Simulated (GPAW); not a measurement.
# MgB2 (P6/mmm) in GPAW: notebook, part 2 of 2

GPAW 26.7.0. The steps go on from the part before.

### 4 Relaxation of cell and atoms, PBEsol

The input, run.py:

```python
from ase.filters import FrechetCellFilter
from ase.io import read, write
from ase.optimize import FIRE
from gpaw import GPAW, PW, setup_paths

setup_paths.insert(0, '.')

atoms = read('POSCAR')

calc = GPAW(mode=PW(800),
            xc='PBEsol',
            kpts={'size': (10, 10, 8), 'gamma': True},
            occupations={'name': 'fermi-dirac', 'width': 0.05},
            nbands=17,
            convergence={'density': 1e-05, 'forces': 0.0001},
            maxiter=150,
            txt='gpaw.txt')
atoms.calc = calc
opt = FIRE(FrechetCellFilter(atoms), trajectory='relax.traj', logfile='-')
done = opt.run(fmax=0.01, steps=60)
calc.write('gs.gpw')
write('result.traj', atoms)
print('Converged:', done)
print('Cell:', atoms.cell.cellpar().round(4))
print('Volume:', round(atoms.get_volume(), 4))
print(atoms.get_scaled_positions().round(5))
```

The input, POSCAR:

```
MgB2
1.0
    3.0850000000      0.0000000000      0.0000000000
   -1.5425000000      2.6716883707      0.0000000000
    0.0000000000      0.0000000000      3.5230000000
Mg B
1 2
Direct
    0.0000000000      0.0000000000      0.0000000000
    0.6666666667      0.3333333333      0.5000000000
    0.3333333333      0.6666666667      0.5000000000
```

Potentials or basis: PAW data sets generated in the run's folder for this functional, pw.

The run is started by

```console
$ gpaw-setup -f PBEsol B Mg
$ OMP_NUM_THREADS=1 python run.py
```

gpaw.txt:

```text
__  _  _
 | _ |_)|_||  |
 |__||  | ||/\| - 26.7.0

Input parameters:
  mode=PW(ecut=800.0),
  convergence={'density': 1e-05, 'forces': 0.0001},
  kpts=MonkhorstPack(size=(10, 10, 8), gamma=True),
  maxiter=150,
  nbands=17,
  occupations=Occupations(name='fermi-dirac', width=0.05),
  xc=XC(name='PBEsol')

Diagonalizing LCAO Hamiltonian
Converting LCAO to pw mode

         B  B

       Mg

Atoms  # Å, Bohr magnetons
|   | symbol |         x |        y |        z |    initial magnetic moments |
|---|--------|-----------|----------|----------|-----------------------------|
| 0 |     Mg |  0.000000 | 0.000000 | 0.000000 | ( 0.0000,  0.0000,  0.0000) |
| 1 |      B |  1.542500 | 0.890563 | 1.761500 | ( 0.0000,  0.0000,  0.0000) |
| 2 |      B | -0.000000 | 1.781126 | 1.761500 | ( 0.0000,  0.0000,  0.0000) |

Unit cell  # Å
| periodic |         x |        y |        z |  lengths |     angles |
|----------|-----------|----------|----------|----------|------------|
|      yes |  3.085000 | 0.000000 | 0.000000 | 3.085000 |  90.000000 |
|      yes | -1.542500 | 2.671688 | 0.000000 | 3.085000 |  90.000000 |
|      yes |  0.000000 | 0.000000 | 3.523000 | 3.523000 | 120.000000 |

Number of symmetries: 24
Symmetry operations  # r_c * U_cc + t_c -> r_c
|    | kind |            matrix            |
|----|------|------------------------------|
|  0 |  σ   |  1, 1, 0,  0,-1, 0,  0, 0, 1 |
|  1 |  C2  |  1, 1, 0,  0,-1, 0,  0, 0,-1 |
|  2 |  C6  |  1, 1, 0, -1, 0, 0,  0, 0, 1 |
|  3 |  S6  |  1, 1, 0, -1, 0, 0,  0, 0,-1 |
|  4 |  E   |  1, 0, 0,  0, 1, 0,  0, 0, 1 |
|  5 |  σ   |  1, 0, 0,  0, 1, 0,  0, 0,-1 |
|  6 |  σ   |  1, 0, 0, -1,-1, 0,  0, 0, 1 |
|  7 |  C2  |  1, 0, 0, -1,-1, 0,  0, 0,-1 |
|  8 |  σ   |  0, 1, 0,  1, 0, 0,  0, 0, 1 |
[... 944 lines left out ...]
Stress tensor  # eV/Ang^3
|        x |        y |        z |
|----------|----------|----------|
| 0.008312 | 0.000000 | 0.000000 |
| 0.000000 | 0.008312 | 0.000000 |
| 0.000000 | 0.000000 | 0.012344 |

Forces  # eV/Ang
|       x |       y |       z |
|---------|---------|---------|
| 0.00000 | 0.00000 | 0.00000 |  # Mg   0
| 0.00000 | 0.00000 | 0.00000 |  # B    1
| 0.00000 | 0.00000 | 0.00000 |  # B    2

Interpolating wave functions to new cell
[... 2444 lines left out ...]
Stress tensor  # eV/Ang^3
|         x |         y |        z |
|-----------|-----------|----------|
| -0.001325 |  0.000000 | 0.000000 |
|  0.000000 | -0.001325 | 0.000000 |
|  0.000000 |  0.000000 | 0.002521 |

Forces  # eV/Ang
|       x |       y |       z |
|---------|---------|---------|
| 0.00000 | 0.00000 | 0.00000 |  # Mg   0
| 0.00000 | 0.00000 | 0.00000 |  # B    1
| 0.00000 | 0.00000 | 0.00000 |  # B    2

Interpolating wave functions to new cell
[... 1167 lines left out ...]
SCF iterations
|iter     | |      energy | eigst |  dens |force |
|---------|-|-------------|-------|-------|------|
|iter:   1| |  -16.426456 | -7.82c|       |      |
|iter:   2| |  -16.426456 | -9.76c| -5.06c|      |
|iter:   3| |  -16.426456c| -8.97c| -5.08c|      |
|iter:   4| |  -16.426456c| -9.77c| -5.76c|-16.40c|

Converged in 4 steps
Energy contributions relative to reference atoms: (reference = -6769.400023)
[... 290 lines left out ...]
Forces  # eV/Ang
|        x |        y |       z |
|----------|----------|---------|
|  0.00000 |  0.00000 | 0.00000 |  # Mg   0
| -0.00000 | -0.00000 | 0.00000 |  # B    1
|  0.00000 |  0.00000 | 0.00000 |  # B    2

# Writing to gs.gpw (mode='')
```

stdout:

```text
Step          Energy          fmax
FIRE:    0      -16.424262        0.188771
FIRE:    1      -16.425177        0.176333
FIRE:    2      -16.426637        0.152330
FIRE:    3      -16.428146        0.118251
FIRE:    4      -16.429129        0.076351
FIRE:    5      -16.429206        0.037216
FIRE:    6      -16.429217        0.036437
FIRE:    7      -16.429238        0.034896
FIRE:    8      -16.429265        0.032630
FIRE:    9      -16.429299        0.029704
FIRE:   10      -16.429336        0.027442
FIRE:   11      -16.429381        0.026562
FIRE:   12      -16.429426        0.025455
FIRE:   13      -16.429469        0.023889
FIRE:   14      -16.429512        0.021687
FIRE:   15      -16.429551        0.018595
FIRE:   16      -16.429574        0.014257
FIRE:   17      -16.429579        0.010223
FIRE:   18      -16.429579        0.010054
FIRE:   19      -16.429579        0.009712
Converged: True
Cell: [  3.0696   3.0696   3.4853  90.      90.     120.    ]
Volume: 28.4404
[[0.      0.      0.     ]
 [0.66667 0.33333 0.5    ]
 [0.33333 0.66667 0.5    ]]
```

It took 7.7 min on 1 thread of Intel Xeon at 2.70GHz, shared host; peak memory 0.42 GiB.

Results:

```yaml
Free_energy: -16.4296 eV
Relaxed_volume: 9.48 Å³/atom
Relaxed_cell: a = 3.070 Å, b = 3.070 Å, c = 3.485 Å, α = 90.00°, β = 90.00°, γ = 120.00°
Space_group_after_relaxing_to_0.05_Å: P6/mmm (No. 191)
Energy_gained_by_relaxing: 1.8 meV/atom
Ionic_steps: 20
Pressure_after_relaxing: -0.2 GPa
Band_gap_on_the_k_mesh: none (metal or under the smearing width)
```

Step by step:
```csv
step,energy change (eV),largest force (eV/Å),pressure (GPa),volume (Å³)
1,0.0000,0.0000,-3.06,29.04
2,-0.0009,0.0000,-2.79,28.98
3,-0.0024,0.0000,-2.27,28.88
4,-0.0039,0.0000,-1.55,28.74
5,-0.0048,0.0000,-0.67,28.57
6,-0.0049,0.0000,0.25,28.40
7,-0.0049,0.0000,0.25,28.40
8,-0.0049,0.0000,0.23,28.40
9,-0.0050,0.0000,0.21,28.41
10,-0.0050,0.0000,0.18,28.41
11,-0.0050,0.0000,0.14,28.41
12,-0.0051,0.0000,0.10,28.42
13,-0.0051,0.0000,0.06,28.42
14,-0.0052,0.0000,0.01,28.43
15,-0.0052,0.0000,-0.05,28.44
16,-0.0053,0.0000,-0.10,28.44
17,-0.0053,0.0000,-0.14,28.44
18,-0.0054,0.0000,-0.16,28.44
19,-0.0054,0.0000,-0.16,28.44
20,-0.0054,0.0000,-0.16,28.44
```

Final structure:
```cif
data_structure
_symmetry_space_group_name_H-M 'P 1'
_symmetry_Int_Tables_number 1
_cell_length_a 3.0696
_cell_length_b 3.0696
_cell_length_c 3.4853
_cell_angle_alpha 90.000
_cell_angle_beta 90.000
_cell_angle_gamma 120.000
_cell_volume 28.44
loop_
_atom_site_label
_atom_site_type_symbol
_atom_site_fract_x
_atom_site_fract_y
_atom_site_fract_z
_atom_site_occupancy
Mg1 Mg 0.00000 0.00000 0.00000 1
B1 B 0.66667 0.33333 0.50000 1
B2 B 0.33333 0.66667 0.50000 1
```

Caveat: the real-space grid changes only in steps as the cell moves.

### 5 Relaxation of cell and atoms, PBE+D3(BJ)

The input, run.py:

```python
from ase import Atoms
from ase.calculators.mixing import SumCalculator
from ase.filters import FrechetCellFilter
from ase.io import write
from ase.optimize import BFGS
from dftd3.ase import DFTD3
from gpaw import GPAW, PW

atoms = Atoms(['Mg', 'B', 'B'],
              cell=[[3.085, 0.0, 0.0],
                    [-1.5425, 2.6716883707, 0.0],
                    [0.0, 0.0, 3.523]],
              scaled_positions=[[0.0, 0.0, 0.0],
                                [0.6666666667, 0.3333333333, 0.5],
                                [0.3333333333, 0.6666666667, 0.5]],
              pbc=True)

calc = GPAW(mode=PW(800),
            xc='PBE',
            kpts={'size': (10, 10, 8), 'gamma': True},
            occupations={'name': 'fermi-dirac', 'width': 0.05},
            nbands=17,
            convergence={'density': 1e-05, 'forces': 0.0001},
            maxiter=150,
            txt='gpaw.txt')
atoms.calc = SumCalculator([calc, DFTD3(method='pbe', damping='d3bj')])
opt = BFGS(FrechetCellFilter(atoms), trajectory='relax.traj', logfile='-')
done = opt.run(fmax=0.01, steps=100)
calc.write('gs.gpw')
write('result.traj', atoms)
print('Converged:', done)
print('Cell:', atoms.cell.cellpar().round(4))
print('Volume:', round(atoms.get_volume(), 4))
print(atoms.get_scaled_positions().round(5))
```

Potentials or basis: GPAW PAW data sets (gpaw-data 1.2.1), pw.

The run is started by

```console
$ OMP_NUM_THREADS=1 python run.py
```

Run time: 2.4 min. Hardware: 1 thread of Intel Xeon at 2.70GHz, shared host; peak memory 0.34 GiB.

The run converged. Its results:

| Quantity | Value |
| --- | --- |
| Free energy | -16.2957 eV |
| Relaxed volume | 9.28 Å³/atom |
| Relaxed cell | a = 3.053 Å, b = 3.053 Å, c = 3.450 Å, α = 90.00°, β = 90.00°, γ = 120.00° |
| Space group after relaxing (to 0.05 Å) | P6/mmm (No. 191) |
| Energy gained by relaxing | 7.2 meV/atom |
| Ionic steps | 7 |
| Pressure after relaxing | -0.1 GPa |
| Band gap on the k mesh | none (metal or under the smearing width) |
| Dispersion energy per atom | -0.294 eV |

The path:
```csv
step,energy change (eV),largest force (eV/Å),pressure (GPa),volume (Å³)
1,0.0000,0.0000,-5.94,29.04
2,-0.0049,0.0000,-5.22,28.89
3,-0.0201,0.0000,0.19,27.87
4,-0.0203,0.0000,0.03,27.89
5,-0.0213,0.0000,-0.43,27.94
6,-0.0217,0.0000,-0.34,27.90
7,-0.0217,0.0000,-0.08,27.85
```

Final structure:
```
CELL_PARAMETERS angstrom
3.05307 0.00000 0.00000
-1.52653 2.64403 0.00000
0.00000 0.00000 3.44951
ATOMIC_POSITIONS crystal
Mg 0.00000 0.00000 0.00000
B 0.66667 0.33333 0.50000
B 0.33333 0.66667 0.50000
```

Levels at points of the mesh, in eV from the Fermi level:
```tsv
k point	band 6	band 7	band 8	band 9	band 10	band 11
(0.00, 0.00, 0.00)	-2.95	0.29	0.29	1.89	6.33	6.33
(0.00, 0.00, 0.50)	-7.64	0.71	0.71	6.66	6.66	8.02
(0.50, 0.50, 0.00)	-8.06	-2.30	0.22	3.18	3.85	5.62
(0.50, 0.50, 0.50)	-7.08	-3.72	-1.99	-1.38	5.85	9.06
```

Caveat: the real-space grid changes only in steps as the cell moves; pairwise dispersion overbinds metals, which lowers pressure and volume.

### 6 Overview

| task | level | potentials or basis | cell | smearing | eigensolver | optimizer | fmax | max steps | convergence | gap on the mesh (eV) | pressure (GPa) | relaxed volume (Å³/atom) |
| --- | --- | --- | --- | --- | --- | --- | --- | --- | --- | --- | --- | --- |
| relaxation of cell and atoms | BLYP | PAW data sets generated in the run's folder for this functional, pw | relaxed | fermi-dirac 0.05 eV | davidson | FIRE | 0.02 eV/Å | 60 | density=1e-05 forces=0.0001 | none | -0.1 | 9.74 |
| single point | PBE | GPAW PAW data sets (gpaw-data 1.2.1), pw | as given | gaussian 0.012 eV | - | - | - | - | - | none | -1.1 | - |
| relaxation of cell and atoms | PBEsol | PAW data sets generated in the run's folder for this functional, pw | relaxed | fermi-dirac 0.05 eV | - | FIRE | 0.01 eV/Å | 60 | density=1e-05 forces=0.0001 | none | -0.2 | 9.48 |
| relaxation of cell and atoms | PBE+D3(BJ) | GPAW PAW data sets (gpaw-data 1.2.1), pw | relaxed | fermi-dirac 0.05 eV | - | BFGS | 0.01 eV/Å | 100 | density=1e-05 forces=0.0001 | none | -0.1 | 9.28 |

Alike in all rows: no spin polarisation; k mesh 10 × 10 × 8; cutoff (eV) 800.

Caveats: the real-space grid changes only in steps as the cell moves (some runs); pairwise dispersion overbinds metals, which lowers pressure and volume (some runs).

Total energies depend on the potentials used, so only differences within one code and one set of settings carry meaning.
